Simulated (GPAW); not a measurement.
FePbO3:

```
CELL_PARAMETERS angstrom
3.94754 0.00000 0.00000
0.00000 3.94754 0.00000
0.00000 0.00000 3.94754
ATOMIC_POSITIONS crystal
Pb 0.00000 0.00000 0.00000
Fe 0.50000 0.50000 0.50000
O 0.00000 0.50000 0.50000
O 0.50000 0.00000 0.50000
O 0.50000 0.50000 0.00000
```

Measurements of this composition are mostly on another form, of space group No. 63.

Base run:

```yaml
Program: GPAW 26.7.0
Functional: PBEsol
Potentials_or_basis: PAW data sets generated in the run's folder for this functional
Cutoff: 800 eV
Basis: pw
k_mesh: 6 × 6 × 6
Occupations: fermi-dirac, width 0.05 eV
Spin: collinear spin, ferromagnetic start
Starting_moments: "[0.0, 3.0, 0.0, 0.0, 0.0] μB"
Hubbard_terms: Fe d U = 1 eV
```

Its results: pressure -10.2 GPa; net moment 4.04 μB per cell; site moments Pb +0.02; Fe +3.35; O +0.12 μB.

Q: The run is repeated on the same cell with these changes: hubbard terms from Fe d U = 1 eV to Fe d U = 3 eV. What comes out?

A: Pressure -8.1 GPa; net moment 4.14 μB per cell; site moments Pb +0.01; Fe +3.71; O +0.07 μB.

Caveats: a cell with one magnetic atom can't hold antiferromagnetic order, which such compounds often take.

Of two timed runs behind this (PBEsol+U band structure; inputs of 5 atoms), the shorter needed 7.5 min of wall time and the longer 7.6 min, on one thread of Arm Neoverse V1. The hosts were shared with other jobs, which can slow a run.
